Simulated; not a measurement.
PbS with Sb replacing S: field gradients at two levels of theory

Cell: a supercell of PbS (rock salt type, Fm-3m) built from a structure deposited in the COD, with the ions relaxed around the defect (PBE).

Space group Fm-3m (No. 225); a = 17.7945 Å.

| site | Wyckoff | site symmetry | x | y | z |
| --- | --- | --- | --- | --- | --- |
| Pb1 | 32f | .3m | 0.3338 | 0.8338 | 0.8338 |
| Pb2 | 24e | 4m.m | 0.5000 | 0.0000 | 0.8299 |
| Pb6 | 48h | m.m2 | 0.8339 | 0.1661 | 0.0000 |
| Pb27 | 4a | m-3m | 0.0000 | 0.5000 | 0.5000 |
| Sb | 4b | m-3m | 0.5000 | 0.0000 | 0.0000 |
| S29 | 48i | m.m2 | 0.6678 | 0.1678 | 0.0000 |
| S32 | 32f | .3m | 0.8330 | 0.1670 | 0.1670 |
| S42 | 24e | 4m.m | 0.0000 | 0.5000 | 0.3365 |

One atom of each set is listed; the run and its k-mesh use a cell of 54 atoms with edges of 12.58, 12.58, 12.58 Å.

First run. Computed with an electronic-structure code: DFT, PBE, plane waves and PAW, scalar-relativistic, 420 eV cutoff, Γ-centred 2×2×2 k-points, Fermi–Dirac smearing 0.01 eV, cell charge -1.

| site | V_zz (10²¹ V/m²) | η |
| --- | --- | --- |
| Pb1 | 0.22 | 0.00 |
| Pb2 | -31.2 | 0.00 |
| Pb6 | 2.26 | 0.94 |
| Sb | 0.00 | – |
| S29 | -0.67 | 0.01 |
| S42 | -0.82 | 0.00 |

Second run. The same atoms and settings, except that the functional is r2SCAN and the cutoff is 500 eV.

Problem. Given the first result, estimate the second.

Solution. 

```csv
site,V_zz,η,change of V_zz
Pb1,0.24,0.00,+0.02
Pb2,-32.9,0.00,-1.66
Pb6,2.35,0.81,+0.09
Sb,0.00,–,0.00
S29,-0.71,0.04,-0.04
S42,-0.91,0.00,-0.09
```

The largest change of V_zz is on Pb2, from -31.2 to -32.9. In per cent, |V_zz| changes by +4 to +5 on Pb, +5 to +10 on S (all sites that start above 0.5). Other sites with |V_zz| of 0.02 or less aren't listed.

The defect repeats with the cell of 54 atoms, so it feels its images: sites between two images don't show the values beside a lone defect, and zeros or small values of η there can come from the images' arrangement. The relaxation keeps the site symmetry m-3m of the start, so the impurity can't leave its site; a start off the site could end lower. A uniform background compensates the cell's charge. Spin–orbit coupling is left out, which by the program's warning shifts gradients at and beside heavy atoms such as Pb by some per cent, and by up to a factor of two.
For the first run: With a gap of 0.2 eV on this mesh, small gradients can still move by 0.1 × 10²¹ V/m² or more as the k-mesh gets denser.
For the second run: With a gap of 0.4 eV on this mesh, small gradients can still move by 0.1 × 10²¹ V/m² or more as the k-mesh gets denser.

Of two timed runs behind this (inputs of 54 atoms), the shorter took 98 s of wall time and the longer 2.2 min, on 4 threads of Arm Neoverse V1 or Intel Xeon Platinum 8488C (Sapphire Rapids). Launch command: `dft run input.yaml --threads 4 --pin off --max-ram 8192MiB --backend cpu --events-out ev --progress --plain --runs-dir out`. The hosts were shared, so the times are rough. The program was a development build.
